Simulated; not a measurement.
## Elastic constants of BaTe (Fm-3m), step by step

```xyz
2
Lattice="0.0000 3.5312 3.5312 3.5312 0.0000 3.5312 3.5312 3.5312 0.0000" Properties=species:S:1:pos:R:3 pbc="T T T"
Ba    0.0000    0.0000    0.0000
Te    3.5312    3.5312    3.5312
```

The conventional cell has a = 7.062 Å, b = 7.062 Å, c = 7.062 Å, α = 90.00°, β = 90.00°, γ = 90.00°. Around Ba (atom 1) lie 6 Te at 3.53 Å. Te (atom 2) has 6 Ba at 3.53 Å as nearest neighbours.

Level of theory, where no other is named: r²SCAN, all-electron LAPW, scalar-relativistic. k mesh 6×6×6, fixed occupations, basis error target 0.5 meV/atom. The cell was relaxed by PAW under this functional, which moved its volume by +11 % from the database entry's.

The cell is cubic and carries a residual pressure of 0.02 GPa at this level. Each strain component that symmetry leaves independent is applied at ±0.005, the ions relax wherever a strain frees them, and the stress (tension positive, GPa) is read. Shears are engineering strains, γ = 2ε.

| strain | size | σxx | σyy | σzz | σyz | σxz | σxy |
| --- | --- | --- | --- | --- | --- | --- | --- |
| xx | -0.005 | -0.3929 | -0.0647 | -0.0647 | 0.0000 | 0.0000 | 0.0000 |
| xx | +0.005 | 0.3362 | 0.0314 | 0.0314 | 0.0000 | 0.0000 | 0.0000 |
| yz | -0.005 | -0.0161 | -0.0164 | -0.0164 | -0.0606 | 0.0000 | 0.0000 |
| yz | +0.005 | -0.0161 | -0.0164 | -0.0164 | 0.0606 | 0.0000 | 0.0000 |

A central difference gives one constant, for example C11 ≈ (0.3362 − (-0.3929))/(0.01) = 72.9 GPa; the program then imposes the crystal's symmetry on the whole matrix.

**Question.** What are the independent elastic constants?

**Answer.** C11 = 72.9, C12 = 9.6, C44 = 12.1 GPa.

**Question.** Do they meet the Born conditions?

**Answer.** C11 − C12 = 63.3, C11 + 2C12 = 92.1 and C44 = 12.1 GPa must all be positive, so the crystal is elastically stable; that says nothing yet of its phonons.

**Question.** What moduli does a random aggregate of grains have?

**Answer.** B = (C11 + 2C12)/3 = 30.7 GPa. G_V = (C11 − C12 + 3C44)/5 = 19.9 and G_R = 5(C11 − C12)C44/(4C44 + 3(C11 − C12)) = 16.1, so G_H = 18.0 GPa. Then E = 9BG/(3B + G) = 45.2 GPa, ν = (3B − 2G)/(6B + 2G) = 0.255 and B/G = 1.71, on the brittle side of Pugh's 1.75 (a rule of thumb, made for metals; it doesn't predict ductility here).

**Question.** With the density of 4.995 g/cm³, how fast does sound travel, and what Debye temperature follows?

**Answer.** 

```
direction  slow (m/s)  middle (m/s)  fast (m/s)
    [100]        1558          1558        3821
    [110]        1558          2517        3269
    [111]        2243          2243        3063
```

The mean of v⁻³ over directions and branches gives v_m = 2060 m/s and θ_D = (ħ/k_B) v_m (6π²n)^(1/3) = 174 K, n being atoms per volume. Young's modulus spans 32 to 71 GPa over directions, and the universal anisotropy index is 1.19.

**Question.** How far do the constants move if PAW replaces LAPW in the same cell?

**Answer.** 

| constant | LAPW (GPa) | PAW (GPa) | difference |
| --- | --- | --- | --- |
| C11 | 72.9 | 72.9 | 0.0 |
| C12 | 9.6 | 9.6 | 0.0 |
| C44 | 12.1 | 12.1 | 0.0 |

Caveats: the frozen-core PAW files of the compared runs were fitted under PBE, their cores solved anew for this functional.

Of two timed runs behind this (r2SCAN elastic-constant; inputs of 2 atoms), the shorter needed 81 s of wall time and the longer 2.3 min, on one thread of Arm Neoverse N1. Launch command: `dft run input.yaml --threads 1 --pin off --max-ram 1228MiB --backend cpu --events-out ev --progress --plain --runs-dir out`. The hosts were shared, and the program was a development build.
